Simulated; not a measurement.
A run of the program:

The input input:

```
crystal:
  lattice:
    - [4.0365, 0.0, 0.0]
    - [-2.01825, 3.4957115424, 0.0]
    - [0.0, 0.0, 5.1262]
  atoms:
    - { symbol: Te, position: [0.6666666667, 0.3333333333, 0.75] }
    - { symbol: Te, position: [0.3333333333, 0.6666666667, 0.25] }
    - { symbol: Pd, position: [0.0, 0.0, 0.0] }
hamiltonian:
  xc: { exchange: pbe, correlation: pbe, exx: { coeff: 0.25, omega: 0.3 } }
  pseudopotentials: { kind: paw }
kpoints:
  mp_grid: { grid: [4, 4, 3] }
scf:
  occupations: { method: fermi_dirac, width: 0.05 }
output:
  forces: true
  stress: true
  eigenvalues: true
```

Hardware: 1 × NVIDIA H100 80GB HBM3 with 2 threads of AMD EPYC 7R13 Processor (Zen 3), with other jobs on the host.

Problem. Estimate the wall time of this run.

Solution. It took 9.8 s on 1 × NVIDIA H100 80GB HBM3 with 2 threads of AMD EPYC 7R13 Processor (Zen 3), on a shared host, peak memory 1.9 GiB. Counts: scf iterations 27, plane waves 1409, k points 9, bands 30.
